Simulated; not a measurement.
Computed with DFT PBE, scalar-relativistic, plane waves, PAW. Settings: cutoff 420 eV, Γ-centred meshes spaced at most about 0.3 Å⁻¹, and about 0.25 Å⁻¹ or finer for metals (2π included), Gaussian smearing. Spin is collinear in cells that carry moments; the others ran without spin or lost their moments.

Each guess is relaxed in cell and atoms at zero pressure, on a coarse mesh first where it starts far from rest and then on a converged one. The steps can't lower the symmetry of the start, but it can rise. Energies are static (0 K, no zero-point motion).

Two unrelaxed guesses for WCl6:

A.

```
CELL_PARAMETERS angstrom
0.00000 3.88049 3.88049
3.88049 0.00000 3.88049
3.88049 3.88049 0.00000
ATOMIC_POSITIONS crystal
W 0.00000 0.00000 0.00000
Cl 0.50000 0.00000 0.00000
Cl 0.00000 0.50000 0.50000
Cl 0.00000 0.50000 0.00000
Cl 0.50000 0.00000 0.50000
Cl 0.00000 0.00000 0.50000
Cl 0.50000 0.50000 0.00000
```

B.

```
CELL_PARAMETERS angstrom
-3.57031 3.57031 4.20985
3.57031 -3.57031 4.20985
3.57031 3.57031 -4.20985
ATOMIC_POSITIONS crystal
W 0.00000 0.00000 0.00000
Cl 0.00000 0.23781 0.23781
Cl 0.00000 0.76219 0.76219
Cl 0.23781 0.00000 0.23781
Cl 0.76219 0.00000 0.76219
Cl 0.50000 0.00000 0.50000
Cl 0.00000 0.50000 0.50000
```

Question: Do they relax into the same structure? If not, which is lower?

Answer: No. B ends lower, by 1.13 eV/atom. A: Fm-3m at 16.7 Å³/atom → Fm-3m at 21.5 Å³/atom; B: I4/mmm at 30.7 Å³/atom → I4/mmm at 47.9 Å³/atom. Counting Cl atoms around W (those within 1.25 times the shortest such distance or 1.15 times the sum of covalent radii), the end of A has W 12 and the end of B has W 4. The end of B holds Cl–Cl chains (shortest 2.31 Å); in the end of A the shortest Cl–Cl distance is 2.99 Å. End of A. Conventional cell: a = 8.449 Å. W has 12 Cl at 2.99 Å; Cl has 2 W at 2.99 Å and 8 Cl at 2.99 Å. End of B. Conventional cell: a = 12.048 Å, c = 4.615 Å. W is surrounded by 4 Cl at 2.25 Å; Cl on a site of symmetry m2m is surrounded by 1 W at 2.25 Å; Cl on a site of symmetry mmm is surrounded by 2 Cl at 2.31 Å.

Ends held by symmetry can be saddle points. Neither end is the lowest form computed: that has space group R-3 (No. 148), is reached from a cell as deposited in COD and lies 0.57 eV/atom below the better end. No dispersion correction is applied, so the spacing and binding between layers, chains or molecules are poorly described (I4/mmm), and this can change margins and order among such cells. These runs have no spin–orbit coupling, which can matter for W. Another magnetic order may lie lower. Some candidate types were left out of the draw beforehand, so a known form may be missing.
